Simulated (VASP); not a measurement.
Crystal: Te2Pd (Merenskyite).

```
Te Pd
1.0
     4.03650    0.00000    0.00000
    -2.01825    3.49571    0.00000
     0.00000    0.00000    5.12620
Te Pd
2 1
Direct
  0.33333 0.66667 0.25000
  0.66667 0.33333 0.75000
  0.00000 0.00000 0.00000
```

```yaml
Program: VASP 6.6.1
Task: relaxation of cell and atoms
Functional: LDA
Potentials_or_basis: VASP PAW LDA potentials, release 64 (Te, Pd)
Cutoff: 600 eV
k_mesh: 12 × 12 × 7
Occupations: methfessel-paxton, width 0.1 eV
Spin: no spin polarisation
```

At the start: pressure 0.4 GPa; volume 24.11 Å³/atom.

Where does the relaxation end?

Over 17 steps the energy falls by 17.8 meV/atom and the volume is 23.38 Å³/atom (-3.0 %); space group P-3m1 (No. 164, to 0.05 Å).

The path:
```tsv
step	energy change (eV)	largest force (eV/Å)	pressure (GPa)	volume (Å³)
1	0.0000	0.5987	0.43	72.33
2	-0.0219	0.2572	-1.63	73.02
3	-0.0229	0.1604	-2.17	73.22
4	-0.0370	0.1071	-1.70	72.40
5	-0.0520	0.0219	-0.23	70.42
6	-0.0520	0.0260	-0.18	70.35
7	-0.0525	0.0059	-0.04	70.26
8	-0.0528	0.0380	0.24	70.07
9	-0.0532	0.0266	0.10	70.19
10	-0.0533	0.0211	-0.01	70.25
11	-0.0533	0.0205	-0.01	70.25
12	-0.0533	0.0189	-0.06	70.27
13	-0.0533	0.0197	-0.04	70.26
14	-0.0533	0.0176	-0.02	70.23
15	-0.0533	0.0108	0.02	70.14
16	-0.0533	0.0087	0.06	70.11
17	-0.0533	0.0035	-0.02	70.14
```

Final structure:
```xyz
3
Lattice="4.0141 0.0000 0.0000 -2.0070 3.4763 0.0000 0.0000 0.0000 5.0264" Properties=species:S:1:pos:R:3 pbc="T T T"
Te    0.0000    2.3175    1.3457
Te    2.0070    1.1588    3.6807
Pd    0.0000    0.0000    0.0000
```

The LDA cell relaxation behind this (3 atoms in its input) took 12 min of wall time on one MPI rank of Intel Xeon Platinum 8488C (Sapphire Rapids). The command was `mpirun -np 1 vasp_std > vasp.out`. The host was shared, so the time is rough.
